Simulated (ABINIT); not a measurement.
# BiO (R3m) in ABINIT: notebook, part 2 of 2

ABINIT 10.8.3 (patched build).

## Step 3: Optical spectrum, PBEsol (volume scaled by 1.08)

Contents of run.abi:

```
# Datasets
ndtset 3

# Pseudopotentials
pp_dirpath "./"
pseudos "Bi.upf, O.upf"

# Structure
structure "poscar:POSCAR"
natom 2
chkprim 0
chksymtnons 0
tolsym 1.0e-6

# Plane-wave basis
ecut 42.0

# k points
ngkpt 8 8 8
nshiftk 1
shiftk 0.0 0.0 0.0
istwfk *1

# Exchange and correlation
ixc -116133

# Bands and occupations
occopt 3
tsmear 0.00183747

# SCF cycle
nstep 80

# Output
iomode 3
prteig 0
prtebands 0

# Dataset 1: ground state
nband1 15
tolvrs1 1.0e-12
prtden1 1
prtwf1 0
kptopt1 1

# Dataset 2: empty bands at fixed density
iscf2 -3
getden2 1
nband2 22
nbdbuf2 4
tolwfr2 1.0e-12
nstep2 120
prtden2 0
kptopt2 1

# Dataset 3: wave functions and velocity matrix elements in the full zone
optdriver3 8
wfk_task3 "wfk_optics_fullbz"
getwfk3 2
nband3 18
kptopt3 1
prtevk3 1
inclvkb3 2
```

Contents of POSCAR:

```
BiO
1.0
    2.0518670423      1.1846459892      3.2034641720
   -2.0518670423      1.1846459892      3.2034641720
    0.0000000000     -2.3692919785      3.2034641720
Bi O
1 1
Direct
    0.0072720000      0.0072720000      0.0072720000  Bi
    0.2677280000      0.2677280000      0.2677280000  O
```

Contents of optic.abi:

```
&FILES
 ddkfile_1 = 'runo_DS3_1_EVK.nc',
 ddkfile_2 = 'runo_DS3_2_EVK.nc',
 ddkfile_3 = 'runo_DS3_3_EVK.nc',
 wfkfile = 'runo_DS3_WFK.nc'
/
&PARAMETERS
 broadening = 0.007350,
 domega = 0.002,
 maxomega = 0.8,
 scissor = 0.000000,
 tolerance = 0.002
/
&COMPUTATIONS
 num_lin_comp = 2,
 lin_comp = 11,33,
 num_nonlin_comp = 0
/
```

Potentials or basis: PseudoDojo NC SR PBEsol v0.4.1 standard.

On the command line:

```
$ abinit run.abi > log 2>&1
$ optic optic.abi > optic.log 2>&1
```

run.abo:

```text
.Version 10.8.3 of ABINIT
 DATASET    1 : space group R3 m (#160); Bravais hR (rhombohedral)
================================================================================
 Values of the parameters that define the memory need for DATASET  1.
     intxc =       0    ionmov =       0      iscf =       7    lmnmax =       6
     lnmax =       6     mgfft =      45  mpssoang =       3    mqgrid =    3001
     natom =       2  nloc_mem =       1    nspden =       1   nspinor =       1
    nsppol =       1      nsym =       6    n1xccc =    2501    ntypat =       2
    occopt =       3   xclevel =       2
       mpw =        4134          nfft =       91125          nkpt =          65
================================================================================
================================================================================
[... 13 lines left out ...]
 DATASET    3 : space group R3 m (#160); Bravais hR (rhombohedral)
================================================================================
 Values of the parameters that define the memory need for DATASET  3.
[... 417 lines left out ...]

 -outvars: echo values of variables after computation  --------
            acell      1.0000000000E+00  1.0000000000E+00  1.0000000000E+00 Bohr
           etotal1    -9.8365448713E+01
           etotal2    -9.8365448713E+01
           etotal3     0.0000000000E+00
            fcart1     2.4505112808E-20  1.0006466623E-19  1.2401670816E-03
                      -2.4505112808E-20 -1.0006466623E-19 -1.2401670816E-03
            fcart3     0.0000000000E+00  0.0000000000E+00  0.0000000000E+00
                       0.0000000000E+00  0.0000000000E+00  0.0000000000E+00
            rprim      3.8774667567E+00  2.2386564757E+00  6.0536699392E+00
                      -3.8774667567E+00  2.2386564757E+00  6.0536699392E+00
                       0.0000000000E+00 -4.4773129517E+00  6.0536699392E+00
           strten1     2.6120795971E-04  2.6120795935E-04  2.3779338843E-04
                       1.1071427749E-13  0.0000000000E+00  0.0000000000E+00
           strten3     0.0000000000E+00  0.0000000000E+00  0.0000000000E+00
                       0.0000000000E+00  0.0000000000E+00  0.0000000000E+00
           xangst      5.3583518995E-19 -7.2720152420E-13  6.9886774376E-02
                       2.0112056045E-17 -2.6772757483E-11  2.5729711675E+00
             xred      7.2720000000E-03  7.2720000000E-03  7.2720000000E-03
                       2.6772800000E-01  2.6772800000E-01  2.6772800000E-01
 Calculation completed.
```

optic_0001_0001-linopt.out:

```text
#calculated the component:  1  1  of dielectric function
 #broadening:    0.000000E+00    7.350000E-03
 #scissors shift:    0.000000E+00
 #energy window:    4.340460E+01eV    1.595090E+00Ha
 # Energy(eV)         Im(eps(w))
    2.721139E-01    2.261288E+01
    8.163416E-01    6.090160E+00
    1.360569E+00    3.976244E+00
    1.904797E+00    5.545848E+00
    2.449025E+00    5.939202E+00
    2.993252E+00    7.096725E+00
[... 32 lines left out ...]
    2.095277E+01    2.416873E-01
    2.149700E+01    1.588441E-01
[... 169 lines left out ...]
    1.904797E+00    2.900012E-01
    2.449025E+00    2.764034E-01
    2.993252E+00    2.994947E-01
[... 32 lines left out ...]
    2.095277E+01    4.199604E-02
    2.149700E+01    2.544882E-02
 # Energy(eV)         absorption coeff (in 10^6 m-1) = omega Im(eps) / c n(eps)
    1.632683E-01    1.920120E+00
    7.074960E-01    1.038298E+01
    1.251724E+00    7.872490E+00
    1.795951E+00    1.578910E+01
    2.340179E+00    2.699809E+01
    2.884407E+00    3.644318E+01
[... 32 lines left out ...]
    2.084392E+01    3.910806E+01
    2.138815E+01    2.506444E+01
```

What came out:

* Free energy: -2676.6602 eV
* Pressure: -7.5 GPa
* Largest force: 0.064 eV/Å
* Band gap on the k mesh: none (metal or under the smearing width)

Forces in eV/Å, atoms in the order of the input:
```
Bi   0.000  0.000  0.064
O    0.000  0.000 -0.064
```

Dielectric function (mean over the directions given):
```tsv
energy (eV)	real part	imaginary part
0.33	16.85	24.85
1.31	7.68	4.34
2.29	5.71	5.93
3.37	4.52	5.90
4.35	3.59	6.41
5.44	1.71	7.10
6.42	-2.03	6.44
7.51	-1.98	1.98
8.49	-0.80	1.23
9.58	0.55	0.85
10.56	0.86	1.17
11.65	0.49	1.67
12.63	0.68	1.82
13.71	-0.05	1.56
14.69	-0.21	0.84
15.78	0.18	0.50
16.76	0.33	0.47
17.85	0.50	0.48
18.83	0.43	0.59
19.92	0.33	0.41
```

Caveat: the intraband (Drude) term is left out; spectra need much finer meshes, so this one isn't converged; independent-particle spectra lack excitons; spin-orbit coupling is left out, which moves the levels of the heavy elements; an odd number of electrons without spin polarisation forces a metal; a magnetic or distorted state may lie lower.
